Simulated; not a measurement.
## Zone-centre modes in NaHO

Level of theory: DFT PBEsol, scalar-relativistic, plane waves, PAW. Cutoff 420 eV, Γ-centred 8×8×8 k-points, Gaussian smearing of 0.05 eV. No spin polarisation.

Reference structure (relaxed at this level; it needn't be the usual structure):

```xyz
6
Lattice="1.7017 -5.4461 0.0000 1.7017 5.4461 0.0000 0.0000 0.0000 3.3704" Properties=species:S:1:pos:R:3 pbc="T T T"
Na    1.7017    1.7368    0.8426
Na    1.7017   -1.7368    2.5278
H     1.7017    5.0123    0.8426
H     1.7017   -5.0123    2.5278
O     1.7017   -4.0381    2.5278
O     1.7017    4.0381    0.8426
```

Harmonic modes by finite displacements of 0.02 Å, without the LO–TO term.

Problem. At this geometry, is the structure stable against these modes?

Solution. No: 1 mode is unstable, the strongest at 368i cm⁻¹.

Problem. List the wavenumbers in cm⁻¹.

Solution. 368i, 0, 0, 0, 75, 109, 218, 226, 228, 234, 237, 261, 301, 339, 607, 815, 3637, 3662.

Cost: 1 run of about 2.6 core-minutes, on Arm Neoverse V1 (shared hosts).